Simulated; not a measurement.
# CrN (P-6m2): settings compared

Aim: see how the results for CrN move with the level of theory and the settings. Levels: r2SCAN, PBEsol. Tasks: band structure, single point, equation of state, phonons.

Program: an electronic-structure code. These are calculated values, not measurements. Logs are shortened: lines on timing, memory, paths and dates and some standing lists are left out, and cuts for length are marked.

## (1) The structure

The structure is hexagonal, space group P-6m2 (No. 187). The conventional cell has a = 2.672 Å, b = 2.672 Å, c = 2.579 Å, α = 90.00°, β = 90.00°, γ = 120.00°. Around Cr (site symmetry -6m2) lie 6 N at 2.01 Å. Around N (site symmetry -6m2) lie 6 Cr at 2.01 Å.

The cell comes from a database or a generator and needn't be the stable form of this composition.

## (2) Band structure, r2SCAN, collinear spin, ferromagnetic start

File input.yaml:

```yaml
crystal:
  lattice:
    - [2.6717856673, 0.0, 0.0]
    - [-1.3358928337, 2.3138342614, 0.0]
    - [0.0, 0.0, 2.57894308]
  atoms:
    - { symbol: Cr, position: [0.6666666667, 0.3333333333, 0.5], spin: 3.0 }
    - { symbol: "N", position: [0.3333333333, 0.6666666667, 0.0] }
hamiltonian:
  xc: r2scan
  pseudopotentials: { kind: paw }
magnetization:
  spin_polarized: true
kpoints:
  mp_grid: { grid: [11, 11, 10] }
  band_path:
    path:
      - [[0.0, 0.0, 0.0], [0.5, 0.0, 0.0], [0.3333333333, 0.3333333333, 0.0], [0.0, 0.0, 0.0], [0.0, 0.0, 0.5], [0.5, 0.0, 0.5], [0.3333333333, 0.3333333333, 0.5], [0.0, 0.0, 0.5]]
      - [[0.5, 0.0, 0.5], [0.5, 0.0, 0.0]]
      - [[0.3333333333, 0.3333333333, 0.0], [0.3333333333, 0.3333333333, 0.5]]
    npoints: 14
scf:
  occupations: { method: fermi_dirac, width: 0.05 }
  n_extra_bands: 6
output:
  forces: true
  stress: true
  eigenvalues: true
  fatbands: false
```

Potentials or basis: built-in PAW.

The run is started by

```sh
dft run input.yaml --threads 2 --pin off --max-ram 5632MiB --backend cpu --events-out ev --progress --plain --runs-dir out
```

What it wrote:

```text
Warning: RAYON_NUM_THREADS=2 ignored (pool sized by the plan → 2); use --threads N
scf.n_extra_bands = 6 over 10 filled bands (N_el = 19.0): the run solves 16 bands
Engine: dft, x86_64-unknown-linux-gnu
Pseudopotentials: kind: paw
Pseudopotential: Cr, paw, valence charge 14, recommended cutoff 500 eV (meta_gga), Cr.paw
Pseudopotential: N, paw, valence charge 5, recommended cutoff 500 eV (meta_gga), N.paw
Functional definition: r2SCAN
  parameter k0 = 0.174
  parameter k1 = 0.065
  parameter a1 = 4.9479
  exchange = r2scan_x(k0 = k0, k1 = k1, a1 = a1)
  correlation = r2scan_c
Crystal: 2 atoms, lattice volume = 15.943 Å³
Basis set: ecut = 500 eV, 405 PW (Γ), exchange–correlation on 80×80×80 points (64 copies of the dense FFT grid, shifted against one another)
Bands: 16, of which v1, the nominal top of the filled ones, is band 10 counted from 1 (9 counted from 0)
Symmetry: 12 space group operations
Space group: P-6m2 (ITA 187), of the structure as read, at distance tolerance 2.5e-5 Å
Magnetic group: BNS 187.209 (UNI 1439), of the structure as read, at distance tolerance 2.5e-5 Å
k-points: 96 of 1210 (time reversal used)
Non-local potential: Cr, projectors of the file, l = 0: 3, l = 1: 2, l = 2: 3, l = 3: 1
Non-local potential: N, projectors of the file, l = 0: 2, l = 1: 2, l = 2: 1
PAW form: soft (Blöchl's): semilocal exchange-correlation on the pseudo side does not see the compensation charge
PAW frozen core: Cr, regenerated for the run's functional (the file was generated under x = pbe(κ = 0.804, μ = 0.2195149727645171), c = pbe(β = 0.06672455060314922))
PAW frozen core: N, regenerated for the run's functional (the file was generated under x = pbe(κ = 0.804, μ = 0.2195149727645171), c = pbe(β = 0.06672455060314922))
PAW one-centre angular grid: Cr, 590 points (default); XC on 160 Gauss nodes
PAW one-centre angular grid: N, 302 points (default); XC on 160 Gauss nodes
Initial density: superposition of atomic densities (chi_scale 0.1, normalization cell, long waves kept (reshape's long-wave potential 0.00 eV rms))
Starting moments: Σ|m| = 3 μB on 1 of 2 sites
Initial wavefunctions: pseudopotential atomic-orbital guess
Functional: x = r2scan, c = r2scan; τ floored in thin density (d = 2e-4 eV/Å³)
SCF iter   1: F=—  HF=-3768.846755 eV  |F-HF|=—  |Δ(HF+E_count)|=         —  Δρ=1.18e-1 (↑1.18e-1 ↓7.75e-2)  dr2=4.73e0  dr2_τ=1.32e-1  dr2_m=4.29e-1  M=1.852 μB ∫|m|=2.162 μB  β_m=0.78  ethr=3.10e-3  ⟨swp⟩=4.6  Hψ=13305  notcnv=0
Mixer restart at iter 1: flushing history
preconditioner: auto → none  [metal: Δε(μ)=0.003 eV  Ē_g=15.761 eV  σ=0.050 eV  W_gap=0.01  n_scr=8 (ndim 8)  ℏωp=30.8 eV  f_vac=0.000  D(μ)=2.85/eV (n_scr^D=58)  sad-step TF]
SCF iter   2: F=—  HF=-3768.125059 eV  |F-HF|=—  |Δ(HF+E_count)|=   7.22e-1  Δρ=5.51e-2 (↑5.51e-2 ↓4.14e-2)  dr2=1.28e0  dr2_τ=1.01e-2  dr2_m=6.98e-2  M=1.584 μB ∫|m|=2.037 μB  β_m=1.00  ethr=3.10e-3  ⟨swp⟩=2.6  Hψ=6802  notcnv=0  defer=268  κ⁻¹=1.0e0(r=1)
SCF iter   3: F=—  HF=-3767.928425 eV  |F-HF|=—  |Δ(HF+E_count)|=   1.97e-1  Δρ=2.41e-2 (↑2.09e-2 ↓2.41e-2)  dr2=8.30e-2  dr2_τ=4.79e-3  dr2_m=2.40e-2  M=1.168 μB ∫|m|=1.809 μB  β_m=1.00  ethr=3.10e-3  ⟨swp⟩=2.7  Hψ=6291  notcnv=0  defer=288  κ⁻¹=5.6e-2(r=2)
SCF iter   4: F=—  HF=-3769.284723 eV  |F-HF|=—  |Δ(HF+E_count)|=         —  Δρ=1.18e-1 (↑1.18e-1 ↓1.02e-1)  dr2=1.13e-1  dr2_τ=5.80e-2  dr2_m=1.74e0  M=0.208 μB ∫|m|=0.417 μB  β_m=1.00  ethr=4.37e-4  ⟨swp⟩=2.3  Hψ=5276  notcnv=0  defer=301
Mixer restart at iter 4: flushing history
SCF iter   5: F=—  HF=-3768.588780 eV  |F-HF|=—  |Δ(HF+E_count)|=   6.96e-1  Δρ=3.78e-2 (↑3.78e-2 ↓1.49e-2)  dr2=3.49e-1  dr2_τ=3.70e-3  dr2_m=2.59e-2  M=0.381 μB ∫|m|=0.552 μB  β_m=0.36  ethr=2.63e-4  ⟨swp⟩=3.1  Hψ=6634  notcnv=0  defer=304
SCF iter   6: F=—  HF=-3768.511435 eV  |F-HF|=—  |Δ(HF+E_count)|=   7.73e-2  Δρ=1.13e-2 (↑1.13e-2 ↓4.98e-3)  dr2=1.09e-2  dr2_τ=9.18e-4  dr2_m=7.99e-3  M=0.378 μB ∫|m|=0.533 μB  β_m=0.85  ethr=2.63e-4  ⟨swp⟩=2.9  Hψ=7651  notcnv=0  defer=175  κ⁻¹=1.0e0(r=1)
SCF iter   7: F=—  HF=-3768.512851 eV  |F-HF|=—  |Δ(HF+E_count)|=   1.42e-3  Δρ=5.39e-3 (↑5.39e-3 ↓3.56e-3)  dr2=2.19e-3  dr2_τ=9.50e-5  dr2_m=2.40e-3  M=0.411 μB ∫|m|=0.568 μB  β_m=1.00  ethr=5.73e-5  ⟨swp⟩=2.7  Hψ=5710  notcnv=0  defer=177  κ⁻¹=1.4e-2(r=2)
SCF iter   8: F=—  HF=-3768.511422 eV  |F-HF|=—  |Δ(HF+E_count)|=   1.43e-3  Δρ=1.46e-3 (↑1.46e-3 ↓1.16e-3)  dr2=1.62e-4  dr2_τ=1.13e-5  dr2_m=1.90e-4  M=0.443 μB ∫|m|=0.612 μB  β_m=1.00  ethr=1.15e-5  ⟨swp⟩=2.3  Hψ=4982  notcnv=0  defer=177  κ⁻¹=1.8e-3(r=3)
SCF iter   9: F=—  HF=-3768.511370 eV  |F-HF|=—  |Δ(HF+E_count)|=   5.22e-5  Δρ=5.99e-4 (↑5.99e-4 ↓4.31e-4)  dr2=6.02e-5  dr2_τ=1.81e-6  dr2_m=1.49e-5  M=0.450 μB ∫|m|=0.626 μB  β_m=1.00  ethr=8.52e-7  ⟨swp⟩=2.4  Hψ=4660  notcnv=0  defer=177  κ⁻¹=1.2e-4(r=4)
SCF iter  10: F=—  HF=-3768.511666 eV  |F-HF|=—  |Δ(HF+E_count)|=   2.97e-4  Δρ=2.58e-4 (↑1.89e-4 ↓2.58e-4)  dr2=6.67e-6  dr2_τ=4.46e-7  dr2_m=3.77e-6  M=0.451 μB ∫|m|=0.629 μB  β_m=1.00  ethr=3.17e-7  ⟨swp⟩=2.0  Hψ=4933  notcnv=0  defer=177  κ⁻¹=5.6e-6(r=5)
SCF iter  11: F=—  HF=-3768.511787 eV  |F-HF|=—  |Δ(HF+E_count)|=   1.21e-4  Δρ=1.48e-4 (↑1.16e-4 ↓1.48e-4)  dr2=3.87e-6  dr2_τ=1.40e-7  dr2_m=8.22e-7  M=0.449 μB ∫|m|=0.624 μB  β_m=1.00  ethr=3.51e-8  ⟨swp⟩=2.0  Hψ=4914  notcnv=0  defer=177  κ⁻¹=1.8e-6(r=6)
SCF iter  12: F=—  HF=-3768.511850 eV  |F-HF|=—  |Δ(HF+E_count)|=   6.27e-5  Δρ=2.65e-5 (↑2.04e-5 ↓2.65e-5)  dr2=1.38e-7  dr2_τ=3.82e-9  dr2_m=4.23e-8  M=0.446 μB ∫|m|=0.619 μB  β_m=1.00  ethr=2.04e-8  ⟨swp⟩=2.0  Hψ=4950  notcnv=0  defer=177  κ⁻¹=2.7e-7(r=7)
SCF iter  13: F=—  HF=-3768.511848 eV  |F-HF|=—  |Δ(HF+E_count)|=   1.37e-6  Δρ=2.60e-5 (↑2.60e-5 ↓1.93e-5)  dr2=3.13e-8  dr2_τ=4.38e-9  dr2_m=6.35e-8  M=0.446 μB ∫|m|=0.619 μB  β_m=1.00  ethr=7.25e-10  ⟨swp⟩=2.1  Hψ=4401  notcnv=0  defer=177  κ⁻¹=8.5e-8(r=8)
SCF iter  14: F=—  HF=-3768.511849 eV  |F-HF|=—  |Δ(HF+E_count)|=   9.81e-7  Δρ=1.27e-5 (↑1.27e-5 ↓1.08e-5)  dr2=3.19e-9  dr2_τ=1.08e-9  dr2_m=1.85e-8  M=0.446 μB ∫|m|=0.620 μB  β_m=1.00  ethr=1.65e-10  ⟨swp⟩=2.4  Hψ=5025  notcnv=0  defer=177  κ⁻¹=1.4e-7(r=8)
SCF iter  15: F=—  HF=-3768.511850 eV  |F-HF|=—  |Δ(HF+E_count)|=   1.31e-7  Δρ=7.93e-6 (↑7.93e-6 ↓6.97e-6)  dr2=9.79e-10  dr2_τ=3.63e-10  dr2_m=7.52e-9  M=0.447 μB ∫|m|=0.621 μB  β_m=1.00  ethr=1.68e-11  ⟨swp⟩=2.0  Hψ=4952  notcnv=0  defer=177  κ⁻¹=4.3e-8(r=8)
SCF iter  16: F=—  HF=-3768.511850 eV  |F-HF|=—  |Δ(HF+E_count)|=   2.31e-8  Δρ=1.38e-5 (↑1.38e-5 ↓1.09e-5)  dr2=2.09e-9  dr2_τ=7.84e-10  dr2_m=2.19e-8  M=0.447 μB ∫|m|=0.621 μB  β_m=1.00  ethr=5.15e-12  ⟨swp⟩=5.0  Hψ=11876  notcnv=0  κ⁻¹=6.5e-7(r=8)
SCF iter  17: F=—  HF=-3768.511850 eV  |F-HF|=—  |Δ(HF+E_count)|=   1.82e-8  Δρ=4.07e-6 (↑4.07e-6 ↓3.90e-6)  dr2=7.37e-11  dr2_τ=8.40e-11  dr2_m=2.26e-9  M=0.447 μB ∫|m|=0.621 μB  β_m=1.00  ethr=5.15e-12  ⟨swp⟩=3.0  Hψ=7464  notcnv=0  κ⁻¹=1.3e-7(r=8)
SCF iter  18: F=-3768.511850 eV  HF=-3768.511850 eV  |F-HF|=2.23e-10  |Δ(HF+E_count)|=   2.39e-9  Δρ=1.68e-6 (↑1.68e-6 ↓1.39e-6)  dr2=3.63e-11  dr2_τ=1.31e-11  dr2_m=3.28e-10  M=0.447 μB ∫|m|=0.621 μB  ethr=1.00e-12  ⟨swp⟩=3.0  Hψ=6584  notcnv=0
SCF 1 converged in 18 iterations: F = -3768.511850 eV  dr2 = 3.63e-11
this state was not tested for a lower state beside it, because the mixer in use, unlike msr1, does not test its closes by its own steps (another_mixer; see scf.mixing.algorithm and scf.lower_state_search)
NSCF: frozen V_eff on 129 k-points
SCF converged after 18 iterations
Magnetization: 0.4472 μB (9.7236 up, 9.2764 down)
Absolute magnetization: 0.6210 μB (∫|ρ↑−ρ↓|, with the PAW one-centre terms)
Spin contamination: 0.0111 ħ² per cell (⟨S²⟩ above its minimum at these occupations)
Per-site moments (μB) at R_I (Å): [(0.4716064911193368, 0.8293421398039329), (-0.07900372464162071, 0.8293421398039329)]
Free energy (F): -3768.511850 eV
Harris-Foulkes:  -3768.511850 eV  (|F-HF|=2.23e-10)
Internal energy: -3768.503010 eV  (E = F + TS)
E sigma→0 (E₀):  -3768.507430 eV
Entropy (-TS):   -0.008839 eV (-4.420 meV/atom)
Fermi energy:    19.776831 eV
--- Per-component energies (eV) ---
  E_band       = -129.565365
  E_kinetic    = 477.448168
  E_local      = -1301.713119  (includes V_loc(G=0)·N_el)
  E_nonlocal   = 123.772159
  E_hartree    = 552.743020
  E_xc         = -198.468270
  E_vxc        = -286.247607  (∫ρ·V_xc dr)
  E_paw        = -1330.790221  (= ΣΔE_a)
  E_vpaw       = -265.648236  (= ΣTr[D̂ρ^β])
  E_aug_tail   = 0.000252  (compensation charges beyond the density's cutoff)
  E_vtau       = 17.337090  (kinetic-family band-sum trace: ∫τ·v_τ [+ j·A + Jᵃ·Aᵃ] dr)
  E_ewald      = -2091.193108
  E_core_change = -0.301892  (= ΣΔE_core)
  E_smearing   = -0.008839  (= −TS)
  E_closure    = -0.000000  (closes the sum)
  Σ components = -3768.511850   (vs F -3768.511850, Δ=0.00e0)
--- Forces (eV/Å), atoms counted from 1 ---
  atom   1  Cr    -0.00000000    -0.00000000     0.00000000
  atom   2  N      0.00000000     0.00000000    -0.00000000
  max |Σ_I F_I| component: 2.10e-16 eV/Å
--- Stress (GPa, compression-positive) ---
        0.051026       0.000000       0.000000
        0.000000       0.051026       0.000000
        0.000000       0.000000      -1.819357
  P = ⅓ Tr σ = -0.5724 GPa (-5.724 kbar)
--- Band table (eV; the first three rows and the last of 192) ---
  k-point 0 ↑: bands = ["-56.3187", "-26.4030", "-26.1192", "-26.1192", "-0.0786", "14.7273", "14.7273", "15.3713", "17.0163", "19.5550", "19.5550", "22.0256", "22.0256", "26.0378", "35.9831", "38.3976"]
  k-point 1 ↑: bands = ["-56.3130", "-26.4532", "-26.1147", "-26.1147", "0.1066", "14.6759", "14.8169", "14.8169", "17.4160", "19.2475", "19.2475", "22.1215", "22.1215", "26.3558", "36.3086", "38.6916"]
  k-point 2 ↑: bands = ["-56.2980", "-26.5834", "-26.1029", "-26.1029", "0.6266", "13.2174", "15.0541", "15.0541", "18.2129", "18.6335", "18.6335", "22.1572", "22.1572", "27.1538", "36.5010", "39.5737"]
  k-point 95 ↓: bands = ["-55.4168", "-26.0621", "-25.6825", "-25.5810", "3.0856", "11.0420", "11.9014", "14.5384", "18.3142", "20.8586", "21.8522", "22.7427", "24.5800", "28.3279", "32.8338", "35.4988"]
```

It took 15 s on 2 threads of AMD EPYC 7R13 (Zen 3), shared host; peak memory 0.42 GiB.

What came out:

| Quantity | Value |
| --- | --- |
| Free energy | -3768.5118 eV |
| Pressure | -0.6 GPa |
| Band gap on the k mesh | none (metal or under the smearing width) |
| Net moment | 0.45 μB per cell |
| Absolute moment | 0.62 μB per cell |
| Site moments | Cr +0.47; N -0.08 μB |

Levels at the corners of the path, in eV from the Fermi level:
Spin up:
| point | band 7 | band 8 | band 9 | band 10 | band 11 | band 12 | band 13 | band 14 |
| --- | --- | --- | --- | --- | --- | --- | --- | --- |
| Γ | -5.05 | -4.41 | -2.76 | -0.22 | -0.22 | 2.25 | 2.25 | 6.26 |
| M | -5.43 | -3.97 | -3.52 | -0.60 | 0.80 | 1.01 | 3.17 | 9.68 |
| K | -7.25 | -5.37 | -1.39 | -1.19 | -0.30 | 0.25 | 3.97 | 12.38 |
| Γ | -5.05 | -4.41 | -2.76 | -0.22 | -0.22 | 2.25 | 2.25 | 6.26 |
| A | -4.21 | -4.21 | -1.88 | -1.88 | 0.52 | 1.61 | 1.61 | 11.03 |
| L | -7.49 | -6.29 | -1.50 | 0.58 | 0.98 | 1.92 | 3.97 | 8.83 |
| H | -7.90 | -5.10 | -1.91 | 0.72 | 1.19 | 2.57 | 4.18 | 8.19 |
| A | -4.21 | -4.21 | -1.88 | -1.88 | 0.52 | 1.61 | 1.61 | 11.03 |
| L | -7.49 | -6.29 | -1.50 | 0.58 | 0.98 | 1.92 | 3.97 | 8.83 |
| M | -5.43 | -3.97 | -3.52 | -0.60 | 0.80 | 1.01 | 3.17 | 9.68 |
| K | -7.25 | -5.37 | -1.39 | -1.19 | -0.30 | 0.25 | 3.97 | 12.38 |
| H | -7.90 | -5.10 | -1.91 | 0.72 | 1.19 | 2.57 | 4.18 | 8.19 |
Spin down:
```
point  band 7  band 8  band 9  band 10  band 11  band 12
    Γ   -4.88   -4.21   -2.90     0.76     0.76     2.52
    M   -5.16   -3.66   -3.62     0.36     1.43     1.45
    K   -7.31   -5.12   -0.72    -0.48    -0.09     0.86
    Γ   -4.88   -4.21   -2.90     0.76     0.76     2.52
    A   -3.93   -3.93   -1.27    -1.27     0.76     2.04
    L   -7.51   -6.04   -1.25     1.29     1.36     2.66
    H   -7.86   -5.21   -1.44     1.05     2.05     3.12
    A   -3.93   -3.93   -1.27    -1.27     0.76     2.04
    L   -7.51   -6.04   -1.25     1.29     1.36     2.66
    M   -5.16   -3.66   -3.62     0.36     1.43     1.45
    K   -7.31   -5.12   -0.72    -0.48    -0.09     0.86
    H   -7.86   -5.21   -1.44     1.05     2.05     3.12
```

Caveat: the magnetic or orbital state may not be the lowest; a cell with one magnetic atom can't hold antiferromagnetic order, which such compounds often take; the PAW data sets come from PBE, with cores solved anew for the run's functional, which leaves a small shift of forces and pressure.

## (3) Single point, r2SCAN, collinear spin, ferromagnetic start, 7.49 Å³/atom (volume scaled by 0.94)

File input.yaml:

```yaml
crystal:
  lattice:
    - [2.6172441252, 0.0, 0.0]
    - [-1.3086220626, 2.2665999003, 0.0]
    - [0.0, 0.0, 2.5262968163]
  atoms:
    - { symbol: Cr, position: [0.6666666667, 0.3333333333, 0.5], spin: 3.0 }
    - { symbol: "N", position: [0.3333333333, 0.6666666667, 0.0] }
hamiltonian:
  xc: r2scan
  pseudopotentials: { kind: paw }
magnetization:
  spin_polarized: true
kpoints:
  mp_grid: { grid: [11, 11, 10] }
scf:
  occupations: { method: fermi_dirac, width: 0.05 }
output:
  forces: true
  stress: true
  eigenvalues: true
```

Potentials or basis: built-in PAW.

The run is started by

```sh
dft run input.yaml --threads 2 --pin off --max-ram 5632MiB --backend cpu --events-out ev --progress --plain --runs-dir out
```

Wall time 12 s (2 threads of AMD EPYC 7R13 (Zen 3), shared host); peak memory 0.39 GiB.

It converged, with:

```
Free energy            : -3768.4430 eV
Pressure               : 25.2 GPa
Band gap on the k mesh : none (metal or under the smearing width)
Net moment             : -0.29 μB per cell
Absolute moment        : 0.39 μB per cell
Site moments           : Cr -0.30; N +0.05 μB
```

Caveat: the magnetic or orbital state may not be the lowest; the PAW data sets come from PBE, with cores solved anew for the run's functional, which leaves a small shift of forces and pressure; the starting moments weren't kept.

## (4) Single point, r2SCAN, collinear spin, ferromagnetic start, 7.65 Å³/atom (volume scaled by 0.96)

Edit input.yaml of step 3 so:

```diff
@@ -2,5 +2,5 @@
   lattice:
-    - [2.6172441252, 0.0, 0.0]
-    - [-1.3086220626, 2.2665999003, 0.0]
-    - [0.0, 0.0, 2.5262968163]
+    - [2.6356760291, 0.0, 0.0]
+    - [-1.3178380146, 2.2825623974, 0.0]
+    - [0.0, 0.0, 2.5440882252]
   atoms:
@@ -21 +21,5 @@
   eigenvalues: true
+  write_density: true
+  write_potential: true
+  elf: true
+  volumetric_format: npy
```

The run is started by

```sh
dft run input.yaml --threads 2 --pin off --max-ram 5632MiB --backend cpu --events-out ev --progress --plain --runs-dir out
```

Run time: 13 s. Hardware: 2 threads of AMD EPYC 7R13 (Zen 3), shared host; peak memory 0.4 GiB.

It converged, with:

```yaml
Free_energy: -3768.4833 eV
Pressure: 15.6 GPa
Band_gap_on_the_k_mesh: none (metal or under the smearing width)
Net_moment: -0.34 μB per cell
Absolute_moment: 0.46 μB per cell
Site_moments: Cr -0.35; N +0.06 μB
```

Caveat: the magnetic or orbital state may not be the lowest; the PAW data sets come from PBE, with cores solved anew for the run's functional, which leaves a small shift of forces and pressure.

## (5) Single point, r2SCAN, collinear spin, ferromagnetic start, 7.81 Å³/atom (volume scaled by 0.98)

Edit input.yaml of step 4 so:

```diff
@@ -2,5 +2,5 @@
   lattice:
-    - [2.6356760291, 0.0, 0.0]
-    - [-1.3178380146, 2.2825623974, 0.0]
-    - [0.0, 0.0, 2.5440882252]
+    - [2.6538536796, 0.0, 0.0]
+    - [-1.3269268398, 2.2983047045, 0.0]
+    - [0.0, 0.0, 2.5616342157]
   atoms:
@@ -21,5 +21 @@
   eigenvalues: true
-  write_density: true
-  write_potential: true
-  elf: true
-  volumetric_format: npy
```

The run is started by

```sh
dft run input.yaml --threads 2 --pin off --max-ram 5632MiB --backend cpu --events-out ev --progress --plain --runs-dir out
```

Wall time 12 s (2 threads of AMD EPYC 7R13 (Zen 3), shared host); peak memory 0.42 GiB.

It converged, with:

```
Free energy            : -3768.5056 eV
Pressure               : 7.0 GPa
Band gap on the k mesh : none (metal or under the smearing width)
Net moment             : -0.39 μB per cell
Absolute moment        : 0.54 μB per cell
Site moments           : Cr -0.41; N +0.07 μB
```

Caveat: the magnetic or orbital state may not be the lowest; the PAW data sets come from PBE, with cores solved anew for the run's functional, which leaves a small shift of forces and pressure.

## (6) Single point, r2SCAN, collinear spin, ferromagnetic start, 7.97 Å³/atom

Edit input.yaml of step 5 so:

```diff
@@ -2,5 +2,5 @@
   lattice:
-    - [2.6538536796, 0.0, 0.0]
-    - [-1.3269268398, 2.2983047045, 0.0]
-    - [0.0, 0.0, 2.5616342157]
+    - [2.6717856673, 0.0, 0.0]
+    - [-1.3358928337, 2.3138342614, 0.0]
+    - [0.0, 0.0, 2.57894308]
   atoms:
```

Potentials or basis: built-in PAW.

The run is started by

```sh
dft run input.yaml --threads 2 --pin off --max-ram 5632MiB --backend cpu --events-out ev --progress --plain --runs-dir out
```

Run time: 11 s. Hardware: 2 threads of AMD EPYC 7R13 (Zen 3), shared host; peak memory 0.42 GiB.

It converged, with:

| Quantity | Value |
| --- | --- |
| Free energy | -3768.5118 eV |
| Pressure | -0.6 GPa |
| Band gap on the k mesh | none (metal or under the smearing width) |
| Net moment | -0.45 μB per cell |
| Absolute moment | 0.62 μB per cell |
| Site moments | Cr -0.47; N +0.08 μB |

Caveat: the magnetic or orbital state may not be the lowest; a cell with one magnetic atom can't hold antiferromagnetic order, which such compounds often take; the PAW data sets come from PBE, with cores solved anew for the run's functional, which leaves a small shift of forces and pressure.

## (7) Single point, r2SCAN, collinear spin, ferromagnetic start, 8.13 Å³/atom (volume scaled by 1.02)

Edit input.yaml of step 6 so:

```diff
@@ -2,5 +2,5 @@
   lattice:
-    - [2.6717856673, 0.0, 0.0]
-    - [-1.3358928337, 2.3138342614, 0.0]
-    - [0.0, 0.0, 2.57894308]
+    - [2.6894801278, 0.0, 0.0]
+    - [-1.3447400639, 2.3291581137, 0.0]
+    - [0.0, 0.0, 2.596022671]
   atoms:
@@ -21 +21,5 @@
   eigenvalues: true
+  write_density: true
+  write_potential: true
+  elf: true
+  volumetric_format: npy
```

The run is started by

```sh
dft run input.yaml --threads 2 --pin off --max-ram 5632MiB --backend cpu --events-out ev --progress --plain --runs-dir out
```

Wall time 10 s (2 threads of AMD EPYC 7R13 (Zen 3), shared host); peak memory 0.43 GiB.

It converged, with:

```
Free energy            : -3768.5039 eV
Pressure               : -7.3 GPa
Band gap on the k mesh : none (metal or under the smearing width)
Net moment             : 0.50 μB per cell
Absolute moment        : 0.70 μB per cell
Site moments           : Cr +0.53; N -0.09 μB
```

Caveat: the magnetic or orbital state may not be the lowest; a cell with one magnetic atom can't hold antiferromagnetic order, which such compounds often take; the PAW data sets come from PBE, with cores solved anew for the run's functional, which leaves a small shift of forces and pressure.

(Continued in part 2 of 2.)
